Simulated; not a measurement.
AlBW:

```xyz
6
Lattice="1.6008 -6.9530 0.0000 1.6008 6.9530 0.0000 0.0000 0.0000 3.1020" Properties=species:S:1:pos:R:3 pbc="T T T"
Al    1.6017   -2.7398    0.7489
Al    1.6019    2.7828    2.3290
B     1.6210   -0.5098    0.7971
B     1.5988    0.5148    2.3392
W     1.5561    5.6964    2.3620
W     1.6253   -5.7445    0.7298
```

Base run:

* Program: an electronic-structure code
* Functional: LDA
* Potentials or basis: built-in PAW
* Cutoff: 420 eV (not typed: the program's choice for these potentials)
* k mesh: 9 × 9 × 9
* Occupations: fermi-dirac, width 0.05 eV
* Spin: spin-orbit coupling, no magnetisation

Its results: band gap on the k mesh none (metal or under the smearing width); pressure -4.5 GPa; largest force 1.141 eV/Å.

The run is repeated on the same cell with these changes: functional from LDA to PBEsol. What comes out?

Band gap on the k mesh none (metal or under the smearing width); pressure 0.5 GPa; largest force 1.234 eV/Å.

PBEsol binds less tightly than LDA, so the same cell stands under more pressure.

Caveats: the PAW data sets come from PBE, with cores solved anew for the run's functional, which leaves a small shift of forces and pressure; forces of over 1 eV/Å show positions far from the minimum, so gaps and moduli don't describe the material at rest.

Wall-clock times with 6 atoms in the input: LDA band structure with spin-orbit coupling, 6.3 min; PBEsol band structure with spin-orbit coupling, 6.4 min. They ran on 2 threads of Arm Neoverse V1. This isn't a like-for-like benchmark. The hosts were shared, and the program was a development build.
